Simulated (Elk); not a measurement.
TaSe2: equation of state with PBE

The system is TaSe2.

```
Ta Se
1.0
     3.50985    0.00000    0.00000
    -1.75492    3.03962    0.00000
     0.00000    0.00000    6.59960
Ta Se
1 2
Cartesian
  0.0000 0.0000 0.0000
  0.0000 2.0264 1.6275
  1.7549 1.0132 4.9721
```

The cell is a database's computed one.

```json
{"Program": "Elk 11.2.3 (patched build)", "Task": "equation of state", "Functional": "PBE", "Potentials or basis": "APW+lo converged", "rgkmax": "10", "k mesh": "9 × 9 × 4", "Occupations": "fermi-dirac, width 0.05 eV", "Spin": "no spin polarisation", "Muffin-tin radii": "Ta 2.48, Se 2.12 bohr", "gmaxvr": "20", "lmaxapw": "10", "lmaxo": "8", "nrmtscf": "1.5", "nxlo": "2", "lorbcnd": "yes", "nempty": "8", "epspot": "1e-06", "epsengy": "1e-05", "maxscl": "120", "tforce": "yes"}
```

| Item | Value |
| --- | --- |
| Equilibrium volume | 23.78 Å³/atom |
| Bulk modulus at fixed shape and positions | 99 GPa |
| Pressure derivative of the bulk modulus | 4.1 |

Energy against volume, from the lowest point:
```csv
volume (Å³/atom),energy (meV/atom)
22.061,43.08
22.531,21.78
23.000,8.02
23.469,0.91
23.939,0.00
24.408,4.57
24.878,14.11
```

All runs of the series together: 27 min on 4 threads of Arm Neoverse N1, with other jobs on the host.

Caveat: the cell was scaled at fixed shape and fractional positions, which overstates the stiffness of a crystal with free parameters, most of all of layers and chains; this functional lacks dispersion, which binds the layers, so the pressure and a relaxed spacing across them are unreliable. The run has no spin-orbit coupling, so splittings on Ta are missing.
